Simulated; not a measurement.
The system is CdSe (Cadmoselite).

```xyz
4
Lattice="4.3000 0.0000 0.0000 -2.1500 3.7239 0.0000 0.0000 0.0000 7.0200" Properties=species:S:1:pos:R:3 pbc="T T T"
Cd    2.1500    1.2413    3.5100
Cd    0.0000    2.4826    0.0000
Se    2.1500    1.2413    6.2127
Se    0.0000    2.4826    2.7027
```

Base run:

| Item | Value |
| --- | --- |
| Program | unnamed code |
| Functional | r2SCAN |
| Potentials or basis | all-electron LAPW, scalar-relativistic |
| Cutoff | 257 eV |
| Density cutoff | 1029 eV |
| Basis error allowed | 0.002 eV/atom |
| k mesh | 7 × 7 × 4 |
| Occupations | fermi-dirac, width 0.05 eV |
| Spin | no spin polarisation |

Its results: band gap on the k mesh 1.20 eV, direct; pressure 1.6 GPa; largest force 0.278 eV/Å.

Problem. After a change of settings the same cell gave: band gap on the k mesh 0.43 eV, direct; pressure -1.8 GPa; largest force 0.254 eV/Å. Which change was it?
A. functional from r2SCAN to PBEsol; basis error allowed from 0.002 eV/atom to 0.001 eV/atom
B. functional from r2SCAN to PBEsol; potentials or basis from all-electron LAPW, scalar-relativistic to all-electron LAPW, inner shells corrected to Dirac's equation
C. functional from r2SCAN to LDA
D. functional from r2SCAN to PBEsol; potentials or basis from all-electron LAPW, scalar-relativistic to all-electron PAW datasets made for the crystal

Solution. C.

r2SCAN gives the wider gap, since meta-GGAs in the generalised Kohn-Sham scheme recover part of the derivative discontinuity.

Not every run made on this cell is shown here.

Wall-clock times with 4 atoms in the input: PBEsol single point, 51 s; PBEsol band structure (4 runs), 28 to 72 s each; LDA band structure, 66 s; PBE single point, 68 s; r2SCAN band structure, 80 s. They ran on 2 threads of various AMD EPYC, Arm Neoverse and Intel Xeon processors. Each time covers all that its run computed. The hosts were shared, so the times are rough. The program was a development build.
